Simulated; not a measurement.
A run of the program:

File input.yaml:

```yaml
crystal:
  lattice:
    - [2.91612407, 0.0, 0.0]
    - [0.0, 2.91612407, 0.0]
    - [0.0, 0.0, 2.91612407]
  atoms:
    - { symbol: Ru, position: [0.0, 0.0, 0.0] }
    - { symbol: Si, position: [0.5, 0.5, 0.5] }
kpoints:
  mp_grid: { grid: [9, 9, 9] }
  band_path:
    path:
      - [0.0, 0.0, 0.0]
      - [0.0, 0.5, 0.0]
      - [0.5, 0.5, 0.0]
      - [0.0, 0.0, 0.0]
      - [0.5, 0.5, 0.5]
      - [0.0, 0.5, 0.0]
    npoints: 6
scf:
  occupations: { method: fermi_dirac, width: 0.05 }
hamiltonian:
  xc: r2scan
  pseudopotentials: { kind: all_electron, lapw: { basis_error: 0.001 } }
output:
  forces: true
  stress: true
  eigenvalues: true
```

Potentials or basis: all-electron LAPW, scalar-relativistic.

Launch:

```bash
$ dft run input.yaml --threads 1 --pin off --max-ram 3072MiB --backend cpu --events-out ev --progress --plain --runs-dir out
```

Hardware: 1 thread of Arm Neoverse V1 (shared host).

**Question.** Estimate the wall time of this run.

**Answer.** It took 12 s on 1 thread of Arm Neoverse V1, with other jobs on the host, peak memory 0.34 GiB. Counts: scf iterations 7, plane waves 251, k points 35, bands 23.
